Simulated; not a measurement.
# ZnPd

```
Zn Pd
1.0
     2.89914    0.00000    0.00000
     0.00000    2.89914    0.00000
     0.00000    0.00000    3.34600
Zn Pd
1 1
Cartesian
  1.4496 1.4496 1.6730
  0.0000 0.0000 0.0000
```

Atoms are numbered in the order listed.

The cell is COD entry 1538775, as deposited and not checked against the literature; nothing was relaxed.

Spin polarisation is left out, and whether a magnetic state lies lower isn't shown here.

Levels of theory: DFT, PBE, all-electron LAPW, scalar-relativistic; DFT, PBE, PAW with the program's default frozen-core files, scalar-relativistic.

For LAPW: a Γ-centred 14×14×12 k mesh, Fermi–Dirac smearing of 0.08 eV, basis error target 1 meV/atom, no spin polarisation. PAW takes a cutoff of 420 eV at this cell. The runs share mesh, smearing and spin set-up. Values come from LAPW unless marked.

| Item | Value |
| --- | --- |
| Löwdin charges (with 0.89 e of the cell spilling out of the atomic basis, so their sizes and signs hang on that basis) | Zn1 0.52, Pd2 0.37 e |
| Volume per atom | 94.9 bohr³ |

(1) Predict this quantity. Stress xx, yy, zz (compression positive).

(2) Bader charges (from the PAW run): what does the calculation give?

(3) Give the computed value. Density of states at the Fermi level (0.2 eV bin).

(4) Give the computed value. Band gap.

(5) Predict this quantity. Pressure at this cell.

Answers

(1) 3.54, 3.54, 4.44 GPa.

(2) Zn1 +0.44, Pd2 -0.44 e.

(3) 0.43 states/eV per cell.

(4) none: bands cross the Fermi level, a metal.

(5) 3.84 GPa.

Of two timed runs behind this (inputs of 2 atoms), the shorter took 16 s of wall time and the longer 42 s, on one thread (processor not recorded). Launch command: `dft run input.yaml --threads 1 --pin off --max-ram 2048MiB --backend cpu --events-out ev --progress --plain --runs-dir out`. The program was a development build.
